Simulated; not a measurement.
Set up this calculation, as the native input.

| Item | Value |
| --- | --- |
| Task | single point |
| Functional | r2SCAN |
| Dispersion | D3(BJ)-ATM |
| Potentials or basis | built-in PAW earlier set |
| Cutoff | 1080 eV |
| Density cutoff | 4320 eV |
| k mesh | 9 × 9 × 9 |
| Occupations | methfessel-paxton, width 0.1 eV |
| Spin | collinear spin, ferromagnetic start |
| Starting moments | [0.0, 1.0] μB |
| Hubbard terms | Ni d U = 7.0 eV |
| Hubbard projectors | all-electron-atomic |
| Double counting | fll |

Crystal: ZnNi.

```
CELL_PARAMETERS angstrom
2.90830 0.00000 0.00000
0.00000 2.90830 0.00000
0.00000 0.00000 2.90830
ATOMIC_POSITIONS crystal
Zn 0.50000 0.50000 0.50000
Ni 0.00000 0.00000 0.00000
```

One way to write it, as run:

input.yaml

```yaml
crystal:
  lattice:
    - [2.9083, 0.0, 0.0]
    - [0.0, 2.9083, 0.0]
    - [0.0, 0.0, 2.9083]
  atoms:
    - { symbol: Zn, position: [0.5, 0.5, 0.5] }
    - { symbol: Ni, position: [0.0, 0.0, 0.0], spin: 1.0 }
hamiltonian:
  xc: r2scan
  pseudopotentials: { kind: paw, level: accurate }
  hubbard:
    sites: [{ species: Ni, l: d, u_eff: 7.0 }]
    projectors: all-electron-atomic
    double_counting: fll
  dispersion: d3bjatm
magnetization:
  spin_polarized: true
kpoints:
  mp_grid: { grid: [9, 9, 9] }
scf:
  occupations: { method: methfessel_paxton, width: 0.1 }
  algorithm: direct_min
  mixing: { preconditioner: kerker_dos }
output:
  forces: true
  stress: true
  eigenvalues: true
```

Potentials or basis: built-in PAW earlier set.

Command:

```console
$ dft run input.yaml --threads 1 --pin off --max-ram 2560MiB --backend cpu --events-out ev --progress --plain --runs-dir out
```

It gave:

The pressure is -12.4 GPa and the band gap on the k mesh is none (metal or under the smearing width). The net moment is -0.18 μB per cell and the absolute moment is 0.21 μB per cell. The site moments are Zn -0.00; Ni -0.19 μB.

Caveat: the magnetic or orbital state may not be the lowest; pairwise dispersion overbinds metals, which lowers pressure and volume; the PAW data sets come from PBE, with cores solved anew for the run's functional, which leaves a small shift of forces and pressure; the U is typed as a test and isn't derived for this compound.

It took 76 s on 1 thread of Arm Neoverse V2, with other jobs on the host, peak memory 0.72 GiB.
